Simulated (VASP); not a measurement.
The system is SnS2 (Berndtite-2T).

```
CELL_PARAMETERS angstrom
3.63900 0.00000 0.00000
-1.81950 3.15147 0.00000
0.00000 0.00000 5.86800
ATOMIC_POSITIONS crystal
Sn 0.00000 0.00000 0.00000
S 0.66667 0.33333 0.75000
S 0.33333 0.66667 0.25000
```

```yaml
Program: VASP 6.6.1
Task: relaxation of cell and atoms
Functional: BEEF-vdW
Potentials_or_basis: VASP PAW PBE potentials, release 64 (Sn_d, S)
Cutoff: 600 eV
k_mesh: 8 × 8 × 5
Occupations: fermi-dirac, width 0.05 eV
Spin: no spin polarisation
```

At the start: pressure 4.7 GPa; volume 22.43 Å³/atom.

**Question.** How do energy, volume and symmetry change on relaxing?

**Answer.** Over 13 steps the energy falls by 28.6 meV/atom and the volume is 25.56 Å³/atom (+14.0 %); space group P-3m1 (No. 164, to 0.05 Å).

Step by step:
| step | energy change (eV) | largest force (eV/Å) | pressure (GPa) | volume (Å³) |
| --- | --- | --- | --- | --- |
| 1 | 0.0000 | 0.2722 | 4.73 | 67.30 |
| 2 | -0.0260 | 0.6192 | -2.54 | 73.95 |
| 3 | -0.0541 | 0.2756 | 0.16 | 71.01 |
| 4 | -0.0601 | 0.1909 | 0.09 | 71.47 |
| 5 | -0.0638 | 0.0767 | 0.05 | 72.11 |
| 6 | -0.0639 | 0.0534 | 0.06 | 72.25 |
| 7 | -0.0693 | 0.0390 | 0.14 | 72.72 |
| 8 | -0.0807 | 0.0196 | 0.33 | 74.13 |
| 9 | -0.0803 | 0.1707 | 1.01 | 76.87 |
| 10 | -0.0839 | 0.1095 | 0.72 | 75.62 |
| 11 | -0.0849 | 0.0675 | -0.41 | 77.39 |
| 12 | -0.0858 | 0.0074 | 0.05 | 76.65 |
| 13 | -0.0858 | 0.0012 | 0.01 | 76.68 |

Final structure:
```cif
data_structure
_symmetry_space_group_name_H-M 'P 1'
_symmetry_Int_Tables_number 1
_cell_length_a 3.7177
_cell_length_b 3.7177
_cell_length_c 6.4064
_cell_angle_alpha 90.000
_cell_angle_beta 90.000
_cell_angle_gamma 120.000
_cell_volume 76.68
loop_
_atom_site_label
_atom_site_type_symbol
_atom_site_fract_x
_atom_site_fract_y
_atom_site_fract_z
_atom_site_occupancy
Sn1 Sn 0.00000 0.00000 0.00000 1
S1 S 0.66667 0.33333 0.76933 1
S2 S 0.33333 0.66667 0.23067 1
```

Caveat: the PAW data sets were made with another functional, which shifts forces and pressure a little; the volume moved by +14 % from the deposited cell, more than functionals usually miss.

The BEEF-vdW cell relaxation behind this (3 atoms in its input) needed 21 min on one MPI rank of Intel Xeon Platinum 8259CL (Skylake/Cascade Lake). The command was `mpirun -np 1 vasp_std > vasp.out`. The host was shared, so the time is rough.
